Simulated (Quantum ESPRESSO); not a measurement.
**BiBrO: zone-centre phonons under several settings**

```
Bi Br O
1.0
     3.91600    0.00000    0.00000
     0.00000    3.91600    0.00000
     0.00000    0.00000    8.07700
Bi Br O
2 2 2
Direct
  0.50000 0.00000 0.84600
  0.00000 0.50000 0.15400
  0.50000 0.00000 0.34700
  0.00000 0.50000 0.65300
  0.50000 0.50000 0.00000
  0.00000 0.00000 0.00000
```

All runs used Quantum ESPRESSO 7.5; k mesh 2 × 2 × 2, shifted; relaxed cell; no spin polarisation; occupations smeared at first, fixed for the response.

```tsv
level	potentials	cutoff (eV)	volume (Å³/atom)	pressure (GPa)	lowest optical mode without the field (cm⁻¹)	highest optical mode without the field (cm⁻¹)	sum of the Born charges (e)
PBEsol	PseudoDojo 0.4.1 SR PBEsol standard	1143	21.90	0.1	67	498	-0.15
LDA	JTH 2.0 LDA	707	?	0.0	?	?	?
```

**Question.** What stands in the row left open?

**Answer.** Volume 20.29 Å³/atom; lowest optical mode without the field 73 cm⁻¹; highest optical mode without the field 503 cm⁻¹; sum of the Born charges -0.27 e.

Caveats: all runs use coarse meshes; the layers were relaxed without a dispersion term, so their spacing and the soft interlayer modes are unreliable; this functional lacks dispersion, which binds the layers, so the pressure and a relaxed spacing across them are unreliable (some runs).

For the row left open. Caveat: the k mesh is coarse (spacing up to 0.80 Å⁻¹), so the values aren't converged; the mesh is thin for the dielectric tensor, Born charges and intensities, which usually come out too large; the layers were relaxed without a dispersion term, so their spacing and the soft interlayer modes are unreliable; the Born charges break their sum rule by 0.27 e, a sign of too thin a mesh.

Wall time of the runs: LDA phonon run, 11 min on one thread of Arm Neoverse V2; PBEsol phonon run, 31 min on one thread of Intel Xeon at 2.5 GHz (Skylake/Cascade Lake). Each time covers all that its run computed. The hosts were shared, so the times are rough.
